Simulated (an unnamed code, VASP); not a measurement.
# Fe in VASP and in the unnamed code

```xyz
2
Lattice="2.3781 0.0000 0.0000 -1.1890 2.0595 0.0000 0.0000 0.0000 3.7672" Properties=species:S:1:pos:R:3 pbc="T T T"
Fe    0.0000    1.3730    0.9418
Fe    1.1890    0.6865    2.8254
```

Alike in both runs: functional PBEsol; k mesh 18 × 18 × 12; occupations gaussian, width 0.1 eV; no spin polarisation.

The unnamed code relaxed the structure, and its values are those at the end. VASP's run is a single point on that final structure, the one shown.

```csv
,VASP,unnamed code
version,VASP 6.6.1,unnamed code
potentials or method,"VASP PAW PBE potentials, release 64 (Fe)","scalar-relativistic, plane waves, PAW"
plane-wave cutoff (eV),520,420
valence electrons in the cell,16,32
```

The unnamed code gave:

| Property | Result |
| --- | --- |
| gap on the k mesh at the Fermi level (eV) | none |
| pressure (GPa) | 23.1 |

Q: Which values does VASP return?

A: gap on the k mesh at the Fermi level (eV): none; pressure (GPa): 22.5.

A gap of «none» marks a metal or a gap that the smearing closes. The functional is the same, so the differences come from potentials, cutoffs and numerics. The two sets of potentials don't hold the same shells in valence.

Caveats: so large a pressure means that the cell lies far from this level's equilibrium, or that cutoff or potentials fall short (VASP); the potentials were made for another functional, which shifts forces and pressure (VASP); the run has no spin polarisation. Spin polarisation is off, so any magnetic state and its effect on volume and gap are missing.

How long it took:

- unnamed code: 50 s of wall time on 1 thread of an Intel Xeon at 2.5 GHz (Skylake/Cascade Lake), started by `dft run input.yaml --threads 1 --pin off --max-ram 2560MiB --backend cpu --events-out ev --progress --plain --runs-dir out`.

Each run was timed once on a shared host, so it is rough. The unnamed code's time covers its whole relaxation, of 4 steps. The unnamed code was a development build.
